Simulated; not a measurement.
**ZrS2: one contact scaled**

How do energy and force answer when the Zr1–S2 bond of ZrS2 is squeezed or stretched? Methods of the runs shown: LAPW and norm-conserving. Companion runs by PAW are cited. Its runs: the reference run (LAPW); shortest bond scaled by 1 (norm-conserving); shortest bond scaled by 1.1 (LAPW); shortest bond scaled by 0.88 (LAPW and norm-conserving); shortest bond scaled by 0.76 (LAPW); shortest bond scaled by 0.7 (LAPW and norm-conserving).

Program: an electronic-structure code. Level of theory: DFT PBE, with the methods named in each step. These are calculated values, not measurements.

## Step 1: The starting structure

It takes space group P-3m1 (No. 164, trigonal). The conventional cell has a = 3.691 Å, b = 3.691 Å, c = 6.041 Å, α = 90.00°, β = 90.00°, γ = 120.00°. Zr (site symmetry -3m) has 6 S at 2.57 Å as nearest neighbours. S (site symmetry 3m) is surrounded by 3 Zr at 2.57 Å.

Structure file:

```cif
data_structure
_symmetry_space_group_name_H-M 'P 1'
_symmetry_Int_Tables_number 1
_cell_length_a 3.6914
_cell_length_b 3.6914
_cell_length_c 6.0411
_cell_angle_alpha 90.000
_cell_angle_beta 90.000
_cell_angle_gamma 120.000
_cell_volume 71.29
loop_
_atom_site_label
_atom_site_type_symbol
_atom_site_fract_x
_atom_site_fract_y
_atom_site_fract_z
_atom_site_occupancy
Zr1 Zr 0.00000 0.00000 0.00000 1
S1 S 0.66667 0.33333 0.76209 1
S2 S 0.33333 0.66667 0.23791 1
```

Atoms are numbered in the order of the input: Zr1, S2, S3.

## Step 2: The bond as given, LAPW

Contents of input.yaml:

```yaml
crystal:
  lattice:
    - [3.6913825498, 0.0, 0.0]
    - [-1.8456912749, 3.1968310632, 0.0]
    - [0.0, 0.0, 6.04107701]
  atoms:
    - { symbol: Zr, position: [0.0, 0.0, 0.0] }
    - { symbol: S, position: [0.6666666667, 0.3333333333, 0.76209003] }
    - { symbol: S, position: [0.3333333333, 0.6666666667, 0.23790997] }
kpoints:
  mp_grid: { grid: [7, 7, 4] }
scf:
  occupations: { method: fermi_dirac, width: 0.03 }
hamiltonian:
  xc: pbe
  pseudopotentials: { kind: all_electron, lapw: { basis_error: 0.001 } }
output:
  forces: true
  stress: true
  eigenvalues: true
  populations: true
```

On the command line:

```console
$ dft run input.yaml --threads 1 --pin off --max-ram 3072MiB --backend cpu --events-out ev --progress --plain --runs-dir out
```

The log of the run, cut to the lines that bear on the results:

```text
Zr: projections on atomic orbitals take those of the free atom 1s2 2s2 2p6 3s2 3p6 3d10 4s2 4p6 4d2 5s2, of charge +0.00 (hamiltonian.pseudopotentials.projection_atoms)
S: projections on atomic orbitals take those of the free atom 1s2 2s2 2p6 3s2 3p4, of charge +0.00 (hamiltonian.pseudopotentials.projection_atoms)
LAPW: plane waves up to 7.559 Å⁻¹, error target 1.0e-3 eV per atom; small_component_spin mean_spin; S in spheres of 1.167 Å, 14 of its electrons in bands, Dirac shells []; Zr in spheres of 1.404 Å, 28 of its electrons in bands, Dirac shells []
[...]
Pseudopotentials: kind: all_electron
Pseudopotential: Zr, LAPW, valence charge 28, Koelling and Harmon's equation, gaussian nucleus
Pseudopotential: S, LAPW, valence charge 14, Koelling and Harmon's equation, gaussian nucleus
Functional definition: PBE
[...]
Crystal: 3 atoms, lattice volume = 71.289 Å³
Basis set: ecut = 217.68307966796934 eV, 549 PW (Γ), exchange–correlation at level 2
Bands: 34, of which v1, the nominal top of the filled ones, is band 28 counted from 1 (27 counted from 0)
Symmetry: 12 space group operations
Space group: P-3m1 (ITA 164), of the structure as read, at distance tolerance 4.1e-5 Å
k-points: 28 of 196
[...]
SCF iter   1: F=—  HF=-119657.950883 eV  |F-HF|=—  |Δ(HF+E_count)|=         —  Δρ=4.55e-2  dr2=2.25e0  ethr=4.02e-3  ⟨swp⟩=2.0  Hψ=6260  notcnv=0
[...]
the basis was enlarged: its passes take 256.4 KiB over the memory plan, 1 of 1 planned eigensolver slots
[...]
SCF iter  10: F=-119657.134865 eV  HF=-119657.134865 eV  |F-HF|=1.42e-8  |Δ(HF+E_count)|=   3.58e-8  Δρ=2.54e-6  dr2=6.95e-9  ethr=7.80e-11  ⟨swp⟩=3.0  Hψ=3000  notcnv=0
[...]
SCF converged after 10 iterations
Free energy (F): -119657.134865 eV
[...]
E sigma→0 (E₀):  -119657.134865 eV
Fermi energy:    8.017896 eV
[...]
--- Forces (eV/Å), atoms counted from 1 ---
  atom   1  Zr    -0.00000000     0.00000000     0.00000000
  atom   2  S      0.00000000    -0.00000000    -0.04425463
  atom   3  S     -0.00000000     0.00000000     0.04425463
[...]
--- Stress (GPa, compression-positive) ---
        0.178334       0.000000       0.000000
       -0.000000       0.178334       0.000000
        0.000000       0.000000       1.194008
  P = ⅓ Tr σ = 0.5169 GPa (5.169 kbar)
--- Band table (eV; the first three rows and the last of 28) ---
[...]
--- Löwdin populations: 3 sites ---
  site symbol       q [e]
     0     Zr     39.1455
     1      S     16.3646
     2      S     16.3646
  spilling = 0.001741 (of n_electrons = 72.000000)
```

Run time: 13 s. Hardware: 1 thread of Arm Neoverse V1, shared host; peak memory 0.31 GiB.

Result: pressure 0.52 GPa; gap on the k mesh 1.09 eV; largest force 0.044 eV/Å.

## Step 3: Shortest bond scaled by 1, norm-conserving

Changes to input.yaml since step 2:

```diff
@@ -15,3 +15,3 @@
   xc: pbe
-  pseudopotentials: { kind: all_electron, lapw: { basis_error: 0.001 } }
+  pseudopotentials: { kind: nc }
 output:
```

On the command line:

```console
$ dft run input.yaml --threads 1 --pin off --max-ram 3072MiB --backend cpu --events-out ev --progress --plain --runs-dir out
```

The log of the run, cut to the lines that bear on the results:

```text
[...]
Pseudopotentials: kind: nc
Pseudopotential: Zr, nc, valence charge 12, recommended cutoff 897.975746 eV (normal), Zr.nc.paw
Pseudopotential: S, nc, valence charge 6, recommended cutoff 770 eV (normal), S.nc.paw (PseudoDojo's, or run here from an input of PseudoDojo's: the run reads no file of this project's for it)
[... 1 set-up line as earlier in the session ...]
[...]
Crystal: 3 atoms, lattice volume = 71.289 Å³
Basis set: ecut = 897.975746 eV, 4319 PW (Γ), exchange–correlation on 80×80×120 points (8 copies of the dense FFT grid, shifted against one another)
Bands: 16, of which v1, the nominal top of the filled ones, is band 12 counted from 1 (11 counted from 0)
[... 2 set-up lines as earlier in the session ...]
k-points: 28 of 196
[...]
SCF converged after 8 iterations
Free energy (F): -1980.660827 eV
[...]
E sigma→0 (E₀):  -1980.660827 eV
Fermi energy:    7.014153 eV
[...]
--- Forces (eV/Å), atoms counted from 1 ---
  atom   1  Zr     0.00000000     0.00000000     0.00000000
  atom   2  S      0.00000000     0.00000000    -0.03972855
  atom   3  S     -0.00000000    -0.00000000     0.03972855
[...]
--- Stress (GPa, compression-positive) ---
        0.144620      -0.000000       0.000000
       -0.000000       0.144620       0.000000
        0.000000       0.000000       1.159577
  P = ⅓ Tr σ = 0.4829 GPa (4.829 kbar)
--- Band table (eV; the first three rows and the last of 28) ---
  k-point 0: bands = ["-42.4901", "-20.5517", "-20.4048", "-20.4048", "-6.0854", "-4.6914", "2.2850", "3.7151", "3.7151", "6.3929", "6.3929", "6.4343", "8.0734", "8.0734", "8.9156", "11.4859"]
[...]
--- Löwdin populations: 3 sites ---
  site symbol       q [e]
     0     Zr     11.1738
     1      S      6.3497
     2      S      6.3497
  spilling = 0.005282 (of n_electrons = 24.000000)
```

It took 5.9 s on 1 thread of Arm Neoverse V1, shared host; peak memory 0.37 GiB.

Result: pressure 0.48 GPa; gap on the k mesh 1.09 eV; largest force 0.040 eV/Å.

## Step 4: Shortest bond scaled by 1.1, LAPW

Contents of input.yaml:

```yaml
crystal:
  lattice:
    - [3.6913825498, 0.0, 0.0]
    - [-1.8456912749, 3.1968310632, 0.0]
    - [0.0, 0.0, 6.04107701]
  atoms:
    - { symbol: Zr, position: [0.0166666667, 0.0333333333, 0.0118954985] }
    - { symbol: S, position: [0.65, 0.3, 0.7501945315] }
    - { symbol: S, position: [0.3333333333, 0.6666666667, 0.23790997] }
kpoints:
  mp_grid: { grid: [7, 7, 4] }
scf:
  occupations: { method: fermi_dirac, width: 0.03 }
hamiltonian:
  xc: pbe
  pseudopotentials: { kind: all_electron, lapw: { basis_error: 0.001 } }
output:
  forces: true
  stress: true
  eigenvalues: true
  populations: true
```

On the command line:

```console
$ dft run input.yaml --threads 1 --pin off --max-ram 3072MiB --backend cpu --events-out ev --progress --plain --runs-dir out
```

The log of the run:

```text
Zr: projections on atomic orbitals take those of the free atom 1s2 2s2 2p6 3s2 3p6 3d10 4s2 4p6 4d2 5s2, of charge +0.00 (hamiltonian.pseudopotentials.projection_atoms)
S: projections on atomic orbitals take those of the free atom 1s2 2s2 2p6 3s2 3p4, of charge +0.00 (hamiltonian.pseudopotentials.projection_atoms)
LAPW: plane waves up to 7.955 Å⁻¹, error target 1.0e-3 eV per atom; small_component_spin mean_spin; S in spheres of 1.108 Å, 14 of its electrons in bands, Dirac shells []; Zr in spheres of 1.334 Å, 30 of its electrons in bands, Dirac shells []
Engine: dft
[... 1 set-up line as earlier in the session ...]
Pseudopotential: Zr, LAPW, valence charge 30, Koelling and Harmon's equation, gaussian nucleus
[... 2 set-up lines as earlier in the session ...]
  parameter kappa = 0.804
  parameter beta = 0.06672455060314922
  exchange = pbe_x(kappa = kappa, mu = beta*pi^2/3)
  correlation = pbe_c(beta = beta)
Crystal: 3 atoms, lattice volume = 71.289 Å³
Basis set: ecut = 241.0915341548417 eV, 603 PW (Γ), exchange–correlation at level 2
Bands: 35, of which v1, the nominal top of the filled ones, is band 29 counted from 1 (28 counted from 0)
Symmetry: 2 space group operations
Space group: Cm (ITA 8), of the structure as read, at distance tolerance 4.1e-5 Å
k-points: 60 of 196 (time reversal used)
Non-local potential: Zr, projectors of the file, none
Non-local potential: S, projectors of the file, none
Initial density: superposition of atomic densities (chi_scale 0.1, normalization cell, long waves kept (reshape's long-wave potential 0.16 eV rms))
Initial wavefunctions: plane waves of lowest kinetic energy (no species holds an atomic orbital)
Functional: x = pbe(κ = 0.804, μ = 0.2195149727645171), c = pbe(β = 0.06672455060314922)
iter 1 solved again at ethr=4.22e-3 eV; its pass at ethr=1.00e-1 eV (dr2=2.45e0 eV) is discarded
SCF iter   1: F=—  HF=-119657.820675 eV  |F-HF|=—  |Δ(HF+E_count)|=         —  Δρ=4.65e-2  dr2=2.45e0  ethr=4.22e-3  ⟨swp⟩=2.0  Hψ=14074  notcnv=0
preconditioner: auto → Resta (q_TF=auto, 2.636 Å⁻¹)  ε∞=4.5  [insulator: Δε(μ)=1.948 eV  Ē_g=9.444 eV  σ=0.030 eV  W_gap=1.00  n_scr=22 (ndim 8)  ℏωp=17.6 eV  f_vac=0.134  D(μ)=0.00/eV (n_scr^D=0)  ε∞_Penn≈4.5]
SCF iter   2: F=—  HF=-119657.075358 eV  |F-HF|=—  |Δ(HF+E_count)|=   7.45e-1  Δρ=1.82e-2  dr2=4.39e-1  ethr=4.22e-3  ⟨swp⟩=2.2  Hψ=5992  notcnv=0
SCF iter   3: F=—  HF=-119657.023960 eV  |F-HF|=—  |Δ(HF+E_count)|=   5.14e-2  Δρ=1.16e-2  dr2=1.48e-1  ethr=7.57e-4  ⟨swp⟩=3.0  Hψ=6362  notcnv=0
iter 4 solved again at ethr=1.12e-5 eV; its pass at ethr=2.54e-4 eV (dr2=6.51e-3 eV) is discarded
SCF iter   4: F=—  HF=-119657.014476 eV  |F-HF|=—  |Δ(HF+E_count)|=         —  Δρ=2.28e-3  dr2=6.44e-3  ethr=1.12e-5  ⟨swp⟩=2.0  Hψ=10520  notcnv=0
the basis was enlarged: its passes take 236.8 KiB over the memory plan, 1 of 1 planned eigensolver slots
SCF iter   5: F=—  HF=-119657.017463 eV  |F-HF|=—  |Δ(HF+E_count)|=   2.99e-3  Δρ=6.35e-4  dr2=4.22e-4  ethr=1.11e-5  ⟨swp⟩=3.0  Hψ=6543  notcnv=0
SCF iter   6: F=—  HF=-119657.017970 eV  |F-HF|=—  |Δ(HF+E_count)|=   5.07e-4  Δρ=2.96e-4  dr2=1.13e-4  ethr=7.28e-7  ⟨swp⟩=3.0  Hψ=6338  notcnv=0
SCF iter   7: F=—  HF=-119657.018077 eV  |F-HF|=—  |Δ(HF+E_count)|=   1.07e-4  Δρ=9.18e-5  dr2=1.38e-5  ethr=1.95e-7  ⟨swp⟩=3.0  Hψ=6314  notcnv=0
SCF iter   8: F=—  HF=-119657.018104 eV  |F-HF|=—  |Δ(HF+E_count)|=   2.75e-5  Δρ=2.95e-5  dr2=1.16e-6  ethr=2.38e-8  ⟨swp⟩=3.0  Hψ=6419  notcnv=0
SCF iter   9: F=—  HF=-119657.018107 eV  |F-HF|=—  |Δ(HF+E_count)|=   2.87e-6  Δρ=1.00e-5  dr2=1.10e-7  ethr=2.00e-9  ⟨swp⟩=3.0  Hψ=6411  notcnv=0
SCF iter  10: F=-119657.018107 eV  HF=-119657.018107 eV  |F-HF|=9.56e-9  |Δ(HF+E_count)|=   2.47e-7  Δρ=3.71e-6  dr2=1.49e-8  ethr=1.89e-10  ⟨swp⟩=3.0  Hψ=6386  notcnv=0
SCF 1 converged in 10 iterations: F = -119657.018107 eV  dr2 = 1.49e-8
SCF converged after 10 iterations
Free energy (F): -119657.018107 eV
Harris-Foulkes:  -119657.018107 eV  (|F-HF|=9.56e-9)
Internal energy: -119657.018107 eV  (E = F + TS)
E sigma→0 (E₀):  -119657.018107 eV
Fermi energy:    8.043101 eV
--- Per-component energies (eV) ---
  E_band       = -6866.256184
  E_kinetic    = 122973.411483
  E_xc         = -4506.489412
  E_electrostatic = -238123.940178  (all electrons and nuclei)
  E_smearing   = -0.000000  (= −TS)
  E_closure    = 0.000000  (closes the sum)
  E_atoms      = -119636.976423  (free atoms, spherical and without spin; not in F)
  Σ components = -119657.018107   (vs F -119657.018107, Δ=0.00e0)
  Basis errors (estimates in eV, not in F): energy 4.9e-4 per atom: plane waves 4.5e-4 (2.7e-4 summed), levels above the bands 3.5e-84, relativity 2.3e-8, radial functions 4.3e-5, core shells 3.8e-10; eigenvalues (radial functions only) 1.5e-6; not estimated: angular momenta, meshes, grids; target (lapw.basis_error) 1.0e-3; muffin-tin radii S 1.108 Å, Zr 1.334 Å
--- Forces (eV/Å), atoms counted from 1 ---
  atom   1  Zr     0.00000000    -0.37673203    -1.38923977
  atom   2  S      0.00000000     0.20071778     0.88253732
  atom   3  S      0.00000000     0.17602188     0.50670595
  max |Σ_I F_I| component: 7.63e-6 eV/Å
--- Stress (GPa, compression-positive) ---
       -1.108342       0.000000       0.000000
        0.000000       0.674712      -0.081128
        0.000000      -0.081128      -0.507351
  P = ⅓ Tr σ = -0.3137 GPa (-3.137 kbar)
--- Band table (eV; the first three rows and the last of 60) ---
  k-point 0: bands = ["-391.5790", "-304.4607", "-304.4597", "-304.4582", "-197.0505", "-196.7005", "-161.6301", "-161.6295", "-161.6289", "-161.6123", "-161.6097", "-141.8241", "-141.8222", "-141.8086", "-141.4884", "-141.4697", "-141.4669", "-41.4667", "-19.5176", "-19.3972", "-19.3751", "-5.0750", "-3.6305", "3.2817", "4.7967", "4.8026", "7.2558", "7.3516", "7.5159", "9.3183", "9.3243", "9.9420", "12.1310", "12.3789", "13.0315"]
  k-point 1: bands = ["-391.5790", "-304.4607", "-304.4597", "-304.4582", "-197.0505", "-196.7005", "-161.6301", "-161.6295", "-161.6289", "-161.6123", "-161.6097", "-141.8241", "-141.8222", "-141.8086", "-141.4884", "-141.4697", "-141.4669", "-41.4666", "-19.5178", "-19.3972", "-19.3751", "-4.9926", "-3.7645", "3.6446", "4.8025", "4.8146", "6.7039", "7.2141", "7.4049", "9.3029", "9.3067", "10.1297", "12.2507", "12.5130", "13.5225"]
  k-point 2: bands = ["-391.5790", "-304.4607", "-304.4597", "-304.4582", "-197.0505", "-196.7005", "-161.6301", "-161.6295", "-161.6289", "-161.6123", "-161.6097", "-141.8241", "-141.8222", "-141.8086", "-141.4884", "-141.4697", "-141.4669", "-41.4666", "-19.5180", "-19.3972", "-19.3751", "-4.8906", "-3.9163", "4.1941", "4.7692", "4.8267", "5.9512", "7.1731", "7.3462", "9.2854", "9.2872", "10.2317", "12.4025", "12.6563", "13.8555"]
  k-point 59: bands = ["-391.5790", "-304.4607", "-304.4597", "-304.4582", "-197.0505", "-196.7005", "-161.6301", "-161.6295", "-161.6289", "-161.6123", "-161.6097", "-141.8241", "-141.8222", "-141.8086", "-141.4884", "-141.4697", "-141.4669", "-41.4515", "-19.5720", "-19.4767", "-19.4550", "-4.2428", "-3.6563", "3.7543", "4.4988", "4.9449", "5.3624", "5.9874", "6.3377", "9.4151", "10.0602", "10.9509", "12.2635", "13.3478", "14.9136"]
--- Löwdin populations: 3 sites ---
  site symbol       q [e]
     0     Zr     39.1593
     1      S     16.3829
     2      S     16.3314
  spilling = 0.001755 (of n_electrons = 72.000000)
```

Run time: 56 s. Hardware: 1 thread of Arm Neoverse V1, shared host; peak memory 0.4 GiB.

Read from it: pressure -0.31 GPa; gap on the k mesh 1.07 eV; largest force 1.439 eV/Å.

## Step 5: Shortest bond scaled by 0.88, LAPW

Changes to input.yaml since step 4:

```diff
@@ -6,4 +6,4 @@
   atoms:
-    - { symbol: Zr, position: [0.0166666667, 0.0333333333, 0.0118954985] }
-    - { symbol: S, position: [0.65, 0.3, 0.7501945315] }
+    - { symbol: Zr, position: [-0.02, -0.04, -0.0142745982] }
+    - { symbol: S, position: [0.6866666667, 0.3733333333, 0.7763646282] }
     - { symbol: S, position: [0.3333333333, 0.6666666667, 0.23790997] }
```

On the command line:

```console
$ dft run input.yaml --threads 1 --pin off --max-ram 3072MiB --backend cpu --events-out ev --progress --plain --runs-dir out
```

The log of the run, cut to the lines that bear on the results:

```text
Zr: projections on atomic orbitals take those of the free atom 1s2 2s2 2p6 3s2 3p6 3d10 4s2 4p6 4d2 5s2, of charge +0.00 (hamiltonian.pseudopotentials.projection_atoms)
S: projections on atomic orbitals take those of the free atom 1s2 2s2 2p6 3s2 3p4, of charge +0.00 (hamiltonian.pseudopotentials.projection_atoms)
LAPW: plane waves up to 8.627 Å⁻¹, error target 1.0e-3 eV per atom; small_component_spin mean_spin; S in spheres of 1.034 Å, 14 of its electrons in bands, Dirac shells []; Zr in spheres of 1.228 Å, 30 of its electrons in bands, Dirac shells []
[...]
[... 4 set-up lines as earlier in the session ...]
[...]
Crystal: 3 atoms, lattice volume = 71.289 Å³
[...]
SCF iter   9: F=-119656.754620 eV  HF=-119656.754619 eV  |F-HF|=2.15e-7  |Δ(HF+E_count)|=   1.88e-6  Δρ=1.00e-5  dr2=9.82e-8  ethr=1.32e-9  ⟨swp⟩=3.0  Hψ=6386  notcnv=0
[...]
SCF converged after 9 iterations
Free energy (F): -119656.754620 eV
[...]
E sigma→0 (E₀):  -119656.754620 eV
Fermi energy:    8.031213 eV
[...]
--- Forces (eV/Å), atoms counted from 1 ---
  atom   1  Zr     0.00000000     2.02950033     2.62585612
  atom   2  S      0.00000000    -2.30170268    -2.28394600
  atom   3  S      0.00000000     0.27223860    -0.34197526
[...]
--- Stress (GPa, compression-positive) ---
        0.490902       0.000000       0.000000
        0.000000       9.354115       7.470087
        0.000000       7.470087       5.990944
  P = ⅓ Tr σ = 5.2787 GPa (52.787 kbar)
--- Band table (eV; the first three rows and the last of 60) ---
[...]
--- Löwdin populations: 3 sites ---
  site symbol       q [e]
     0     Zr     39.2039
     1      S     16.2874
     2      S     16.3851
  spilling = 0.001717 (of n_electrons = 72.000000)
```

Run time: 64 s. Hardware: 1 thread of Arm Neoverse V1, shared host; peak memory 0.43 GiB.

In short: pressure 5.28 GPa; gap on the k mesh 1.05 eV; largest force 3.319 eV/Å.

## Step 6: Shortest bond scaled by 0.88, norm-conserving

Changes to input.yaml since step 5:

```diff
@@ -15,3 +15,3 @@
   xc: pbe
-  pseudopotentials: { kind: all_electron, lapw: { basis_error: 0.001 } }
+  pseudopotentials: { kind: nc }
 output:
```

On the command line:

```console
$ dft run input.yaml --threads 1 --pin off --max-ram 3072MiB --backend cpu --events-out ev --progress --plain --runs-dir out
```

The log of the run, cut to the lines that bear on the results:

```text
[...]
[... 4 set-up lines as earlier in the session ...]
[...]
Crystal: 3 atoms, lattice volume = 71.289 Å³
Basis set: ecut = 897.975746 eV, 4319 PW (Γ), exchange–correlation on 80×80×120 points (8 copies of the dense FFT grid, shifted against one another)
Bands: 16, of which v1, the nominal top of the filled ones, is band 12 counted from 1 (11 counted from 0)
[... 2 set-up lines as earlier in the session ...]
k-points: 60 of 196 (time reversal used)
[...]
SCF converged after 9 iterations
Free energy (F): -1980.281158 eV
[...]
E sigma→0 (E₀):  -1980.281157 eV
Fermi energy:    7.027690 eV
[...]
--- Forces (eV/Å), atoms counted from 1 ---
  atom   1  Zr     0.00000000     2.02997531     2.62569405
  atom   2  S      0.00000000    -2.30248916    -2.27851402
  atom   3  S      0.00000000     0.27248449    -0.34724122
[...]
--- Stress (GPa, compression-positive) ---
        0.445992       0.000000       0.000000
        0.000000       9.312577       7.473204
        0.000000       7.473204       5.951622
  P = ⅓ Tr σ = 5.2367 GPa (52.367 kbar)
--- Band table (eV; the first three rows and the last of 60) ---
  k-point 0: bands = ["-42.3293", "-20.4574", "-20.3155", "-20.2704", "-6.2644", "-4.6562", "2.2093", "3.3314", "3.4859", "6.0226", "6.1118", "6.5090", "8.2595", "8.5065", "9.2240", "11.4267"]
[...]
--- Löwdin populations: 3 sites ---
  site symbol       q [e]
     0     Zr     11.2339
     1      S      6.2700
     2      S      6.3711
  spilling = 0.005207 (of n_electrons = 24.000000)
```

It took 22 s on 1 thread of Arm Neoverse V1, shared host; peak memory 0.4 GiB.

In short: pressure 5.24 GPa; gap on the k mesh 1.05 eV; largest force 3.319 eV/Å.

(Part 1 of 2 ends here.)
